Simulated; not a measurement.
Crystal: TlCl.

```
CELL_PARAMETERS angstrom
0.00000 3.21955 3.21955
3.21955 0.00000 3.21955
3.21955 3.21955 0.00000
ATOMIC_POSITIONS crystal
Tl 0.00000 0.00000 0.00000
Cl 0.50000 0.50000 0.50000
```

The cell comes from a database or a generator and needn't be the stable form of this composition.

Base run:

| Property | Result |
| --- | --- |
| Program | unnamed code |
| Functional | RPBE |
| Potentials or basis | built-in PAW |
| Cutoff | 420 eV (not typed: the program's choice for these potentials) |
| k mesh | 7 × 7 × 7 |
| Occupations | fermi-dirac, width 0.05 eV |
| Spin | no spin polarisation |

Its results: pressure 2.7 GPa.

Q: The run is repeated on the same cell with these changes: functional from RPBE to PBEsol. What comes out?

A: Pressure -1.0 GPa.

PBEsol binds more tightly than RPBE, so the same cell stands under less pressure.

Caveats: the PAW data sets come from PBE, with cores solved anew for the run's functional, which leaves a small shift of forces and pressure.

Wall time of the runs with 2 atoms in the input: PBEsol band structure, 2.5 s; RPBE band structure, 2.6 s. They ran on 2 threads of Arm Neoverse V1. This isn't a like-for-like benchmark. The hosts were shared with other jobs. The program was a development build.
